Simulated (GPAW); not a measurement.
Runs of GPAW 26.7.0 on NaCl. Symmetry: Pm-3m, No. 221, cubic system. Conventional cell: a = 3.502 Å, b = 3.502 Å, c = 3.502 Å, α = 90.00°, β = 90.00°, γ = 90.00°. Cl (site symmetry m-3m) is surrounded by 8 Na at 3.03 Å. Na (site symmetry m-3m) has 8 Cl at 3.03 Å as nearest neighbours. Measurements of this composition are mostly on another form, of space group No. 225.

```csv
task,level,potentials or basis,cell,smearing,eigensolver,optimizer,fmax,max steps,target pressure,gap on the mesh (eV),pressure (GPa)
single point,LDA,"the program's PAW data sets (release 1.2.1) made for this functional, pw",as given,gaussian 0.02 eV,-,-,-,-,-,3.60,-3.0
single point,PBEsol+D4,"PAW data sets generated in the run's folder for this functional, pw",as given,fermi-dirac 0.05 eV,-,-,-,-,-,(a),-1.7
relaxation of cell and atoms,BLYP+D3(BJ),"PAW data sets generated in the run's folder for this functional, pw",relaxed to 5 GPa,fermi-dirac 0.05 eV,davidson,FIRE,0.05 eV/Å,60,5 GPa,4.89,5.2
relaxation of cell and atoms,BLYP+D4,"PAW data sets generated in the run's folder for this functional, pw",relaxed,fermi-dirac 0.05 eV,davidson,LBFGS,0.01 eV/Å,60,-,4.06,0.0
single point,PBE,"GPAW PAW data sets (gpaw-data 1.2.1), pw",as given,gaussian 0.1 eV,-,-,-,-,-,(b),0.1
```

Alike in all rows: no spin polarisation; k mesh 8 × 8 × 8; cutoff (eV) 800.

Problem. Estimate the missing entries.

Solution. (a) 3.84; (b) 3.98.

Caveats: the real-space grid changes only in steps as the cell moves (some runs).

A k mesh can miss the band edges.

Wall-clock times with 2 atoms in the input: LDA single point, 17 s; PBE single point, 19 s; PBEsol+D4 single point, 21 s; BLYP+D4 cell relaxation, 45 s; BLYP+D3(BJ) cell relaxation, 3.6 min. They ran on one thread of Arm Neoverse V1. This isn't a like-for-like benchmark. The hosts were shared, so the times are rough.
